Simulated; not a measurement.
# Polymorphs of Ta3Au

All numbers below come from an electronic-structure code, DFT PBE, scalar-relativistic, plane waves, PAW. Settings: cutoff 420 eV, Γ-centred meshes no coarser than 0.19 Å⁻¹ for metals and 0.3 Å⁻¹ for insulators (2π included), Gaussian smearing.

Temperature and zero-point effects are left out. Only the structures computed here compete, so a lower one can exist. For metals, differences of a few meV/atom aren't resolved. Spin–orbit coupling is left out. No run is spin-polarised.

| # | started from | space group | atoms | V (Å³/atom) | ΔE (meV/atom) | gap on mesh (eV) |
| --- | --- | --- | --- | --- | --- | --- |
| 1 | database cell | Pm-3n (No. 223) | 8 | 18.0 | 0 | 0.00 |
| 2 | Cu3Au (L1_2) type | Pm-3m (No. 221) | 4 | 17.9 | 59 | 0.00 |
| 3 | anti-BiF3 (D0_3) type | Fm-3m (No. 225) | 4 | 18.0 | 142 | 0.00 |
| 4 | Na3As type | P6_3/mmc (No. 194) | 8 | 19.0 | 406 | 0.00 |

The lowest structure: Space group Pm-3n (No. 223), cubic, a = 5.239 Å. Around Ta lie 2 Ta at 2.62 Å, 4 Au at 2.93 Å and 8 Ta at 3.21 Å; around Au lie 12 Ta at 2.93 Å. Its energy against the elements is -0.05 eV/atom. The zero of energy is the lowest elemental structures computed at the same level; no fitted shifts are applied.

Space group Pm-3n (No. 223). a = 5.239 Å, b = 5.239 Å, c = 5.239 Å, α = 90.00°, β = 90.00°, γ = 90.00°
```json
{"atom": "Ta", "site": "6c", "symmetry": "-4m.2", "x": "0.2500", "y": "0.0000", "z": "0.5000"}
{"atom": "Au", "site": "2a", "symmetry": "m-3.", "x": "0.0000", "y": "0.0000", "z": "0.0000"}
```

The second: Space group Pm-3m (No. 221), cubic, a = 4.154 Å. Around Ta lie 4 Au at 2.94 Å and 8 Ta at 2.94 Å; Au is coordinated by 12 Ta at 2.94 Å.

Run times: 9 of the runs behind this needed 5.2 s to 6.6 min of wall time each (median 48 s), on 1 to 4 threads of various Arm Neoverse and Intel Xeon processors (where recorded). Some hosts were shared, so the times are rough. The program was a development build.
